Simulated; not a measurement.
The system is PdPt.

```
Pt Pd
1.0
     1.38340    0.79871    4.56037
    -1.38340    0.79871    4.56037
     0.00000   -1.59741    4.56037
Pt Pd
1 1
Direct
  0.50000 0.50000 0.50000
  0.00000 0.00000 0.00000
```

The cell comes from a database or a generator and needn't be the stable form of this composition.

- Program: an electronic-structure code
- Task: relaxation of cell and atoms
- Functional: LDA
- Potentials or basis: built-in PAW
- Cutoff: 420 eV (not typed: the program's choice for these potentials)
- k mesh: 11 × 11 × 11
- Occupations: fermi-dirac, width 0.05 eV
- Spin: no spin polarisation

At the start: volume 15.12 Å³/atom.

Question: How do energy, volume and symmetry change on relaxing?

Answer: It ends after 5 steps and the volume is 14.41 Å³/atom (-4.7 %); space group R-3m (No. 166, to 0.05 Å).

Step by step:
```
step  energy change (eV)  largest force (eV/Å)  volume (Å³)
   1              0.0000                0.0000        30.23
   2             -0.0522                0.0000        29.03
   3             -0.0537                0.0000        28.79
   4             -0.0538                0.0000        28.82
   5             -0.0534                0.0000        28.82
```

Final structure:
```xyz
2
Lattice="1.3665 0.7890 4.4554 -1.3665 0.7890 4.4554 0.0000 -1.5779 4.4554" Properties=species:S:1:pos:R:3 pbc="T T T"
Pt    0.0000    0.0000    6.6831
Pd    0.0000    0.0000    0.0000
```

Caveat: the plane-wave basis is chosen anew once the cell has moved, so the energies of steps on either side of that aren't comparable; the PAW data sets come from PBE, with cores solved anew for the run's functional, which leaves a small shift of forces and pressure.

The LDA cell relaxation behind this (2 atoms in its input) took 16 s of wall time on 2 threads of Arm Neoverse V2, with a peak memory of 0.38 GiB. Command: `dft run input.yaml --threads 2 --pin off --max-ram 5632MiB --backend cpu --events-out ev --progress --plain --runs-dir out`. The host was shared with other jobs. The program was a development build.
